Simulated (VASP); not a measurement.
Runs of VASP 6.6.1 on BePd. Symmetry: Pm-3m, No. 221, cubic system. Conventional cell: a = 2.813 Å, b = 2.813 Å, c = 2.813 Å, α = 90.00°, β = 90.00°, γ = 90.00°. Around Be (site symmetry m-3m) lie 8 Pd at 2.44 Å. Pd (site symmetry m-3m) has 8 Be at 2.44 Å as nearest neighbours. 

| cell | k mesh | mesh quality | gap on the mesh (eV) | pressure (GPa) |
| --- | --- | --- | --- | --- |
| Pm-3m, 11.13 Å³/atom | 6 × 6 × 6 | coarse | none | 3.3 |
| Pm-3m, 11.13 Å³/atom | 14 × 14 × 14 | not flagged | none | 3.0 |
| R3m, 11.13 Å³/atom | 8 × 8 × 8 | not flagged | none | 15.9 |
| Pm-3m, 75.11 Å³/atom | 4 × 4 × 4 | not flagged | (b) | (a) |

Alike in all rows: task single point; level PBE; potentials or basis VASP PAW PBE potentials, release 64 (Be, Pd); no spin polarisation; cutoff (eV) 520; smearing gaussian 0.1 eV.

Task: Estimate the missing entries.

Result: (a) -1.3; (b) 0.26.

Caveats: some runs use coarse meshes; so large a pressure means that the cell lies far from this level's equilibrium, or that cutoff or potentials fall short (some runs); forces of over 1 eV/Å show positions far from the minimum, so gaps and moduli don't describe the material at rest (some runs).

A k mesh can miss the band edges, and the runs leave out spin-orbit coupling on Pd.

A gap of «none» marks a metal or a gap under the smearing width.

Run times: 4 timed runs behind this (PBE single point; inputs of 2 atoms) took 9.6 to 31 s of wall time each, on one MPI rank of AMD EPYC 7R43 (Zen 3). Launch command: `mpirun -np 1 vasp_std > vasp.out`. The hosts were shared with other jobs, which can slow a run.
